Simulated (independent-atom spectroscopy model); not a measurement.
**X-ray fluorescence of Na₄IrO₄**

Material: Na₄IrO₄, density 4.909 g/cm³ (from a DFT-relaxed cell). Calculated with the Sherman equation for a thick sample under monochromatic light: primary fluorescence only, ideal detector. Only a fixed set of main lines is modelled (Kα, Kβ; from Sc Lℓ, Lη, Lα, Lβ1-4,6,15, Lγ1-3; from Gd Mα and Mβ, which are rough), and Siegbahn partners within 80 eV are merged at their weighted mean. Lines under 1 keV or 0.3 % are left out.

Input settings:

```yaml
task: "xrf"
elements: ["Na", "Ir", "O"]
counts: [4, 1, 4]
density: 4.909   # g/cm^3
photon_energy: 22.163   # keV
incidence_angle: 45   # deg
take_off_angle: 45   # deg
```

Conditions: 22.163 keV photons, incidence 45°, take-off 45° from the surface.

```csv
energy (keV),assignment,relative intensity,depth (μm)
1.979,"Ir Mα1,2",1.5,1.2
2.052,Ir Mβ,0.61,1.2
8.041,Ir Lℓ,3.8,9.9
9.167,"Ir Lα1,2",100.0,13
9.650,Ir Lη,1.7,14
10.510,Ir Lβ4,11.4,16
10.525,Ir Lβ6,1.5,16
10.708,Ir Lβ1,76.8,17
10.868,Ir Lβ3,14.4,17
10.919,"Ir Lβ2,15",24.7,17
12.513,Ir Lγ1,10.8,12
12.841,Ir Lγ2,1.8,10
12.924,Ir Lγ3,2.3,10
```

The depth is the 1/e sampling depth of each line in this geometry.

No peak is listed for Na, O: its lines are not excited, lie outside the range or fall under the cut.
